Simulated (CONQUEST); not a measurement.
ScB2:

```
CELL_PARAMETERS angstrom
3.15000 0.00000 0.00000
0.00000 3.52000 0.00000
0.00000 0.00000 5.45596
ATOMIC_POSITIONS crystal
Sc 0.00000 0.00000 0.00000
Sc 0.50000 0.00000 0.50000
B 0.00000 0.50000 0.33333
B 0.50000 0.50000 0.83333
B 0.00000 0.50000 0.66667
B 0.50000 0.50000 0.16667
```

```yaml
Program: CONQUEST 1.3
Task: single point
Functional: PBE
Potentials_or_basis: PseudoDojo NC PBE, DZP, grid cutoff 150 Ha
k_mesh: 8 × 8 × 5
Occupations: fermi-dirac, width 0.05 eV
Spin: no spin polarisation
```

On this cell: pressure 0.0 GPa; largest force 0.017 eV/Å; band gap on the k mesh none (metal or under the smearing width).

The same run follows on a disturbed copy (atoms moved at random, drawn with an rms of 0.05 Å):

```
Sc B
1.0
     3.15000    0.00000    0.00000
     0.00000    3.52000    0.00000
     0.00000    0.00000    5.45596
Sc B
2 4
Direct
  0.48904 0.99273 0.50377
  0.98904 0.99273 0.00377
  0.02048 0.50063 0.32394
  0.52048 0.50063 0.82395
  0.48743 0.48738 0.17366
  0.98743 0.48738 0.67366
```

**Question.** What changes?

**Answer.** The energy (extrapolated to zero smearing) moves by +49.8 meV/atom; pressure 1.7 GPa; largest force 2.282 eV/Å; band gap on the k mesh none (metal or under the smearing width).

Forces in eV/Å, atoms in the order of the input:
```
Sc   0.375  0.033 -0.217
Sc   0.375  0.033 -0.217
B   -1.849 -0.337  1.296
B   -1.849 -0.337  1.296
B    1.456  0.290 -1.071
B    1.456  0.290 -1.071
```

Stress tensor (GPa, compression positive):
```
 1.87 -0.14 -0.67
-0.14  1.12  0.04
-0.67  0.04  2.00
```

Caveats: the box holds several primitive cells, so bands are folded and the points are those of the box's own zone; the basis of atomic orbitals isn't converged, which shifts pressures, moduli and gaps.

Of two timed runs behind this (PBE single point), the shorter took 2.8 min of wall time and the longer 3.1 min, on one thread of Intel Xeon 6975P-C (Granite Rapids). Launch command: `OMP_NUM_THREADS=1 Conquest`. The hosts were shared, so the times are rough.
